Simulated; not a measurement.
## Ir₃W: rattling a relaxed structure

It was relaxed at this level from a Materials Project cell.

The calculation used DFT PBE, scalar-relativistic, plane waves, PAW. Plane waves to 420 eV, a k mesh through Γ of 12×12×8 on the computed 8-atom cell and Gaussian smearing (0.10 eV); no spin polarisation.

The cell below (8 atoms, space group P6_3/mmc (No. 194)) is relaxed within its symmetry.

```yaml
crystal:
  lattice:
    - [5.54428, 0.00000, 0.00000]
    - [-2.77214, 4.80148, 0.00000]
    - [0.00000, 0.00000, 4.42525]
  atoms:
    - { symbol: Ir, position: [0.66713, 0.83356, 0.75000] }
    - { symbol: Ir, position: [0.33287, 0.16644, 0.25000] }
    - { symbol: Ir, position: [0.83356, 0.16644, 0.25000] }
    - { symbol: Ir, position: [0.16644, 0.33287, 0.75000] }
    - { symbol: Ir, position: [0.16644, 0.83356, 0.75000] }
    - { symbol: Ir, position: [0.83356, 0.66713, 0.25000] }
    - { symbol: W, position: [0.66667, 0.33333, 0.75000] }
    - { symbol: W, position: [0.33333, 0.66667, 0.25000] }
```

For the test it was strained at random (σ = 1.5 % a component), the atoms were moved at random (σ = 0.10 Å), and all was relaxed again on a coarse 6×6×6 mesh (in the run’s order of axes) with 0.20 eV smearing, with no symmetry imposed.

These runs have no spin–orbit coupling, which can matter for Ir and W.

Q: Does it come back?

A: It returns, within 1 meV/atom of the unmoved cell on that mesh and with the same symmetry when read at 0.1 Å. So it is stable against the distortions that fit this cell and that this random move excites. Modes that don't fit the cell aren't tested.

Wall-clock times with 8 atoms in the input, where recorded: PBE single point, 7 s; PBE cell relaxation (2 runs), 2.2 to 5.7 min each. They ran on one thread of Intel Xeon Platinum 8488C (Sapphire Rapids). Launch command: `dft run input.yaml --threads 1 --pin off --max-ram 2560MiB --backend cpu --events-out ev --progress --plain --runs-dir out`. This isn't a like-for-like benchmark. The hosts were shared with other jobs. The program was a development build.
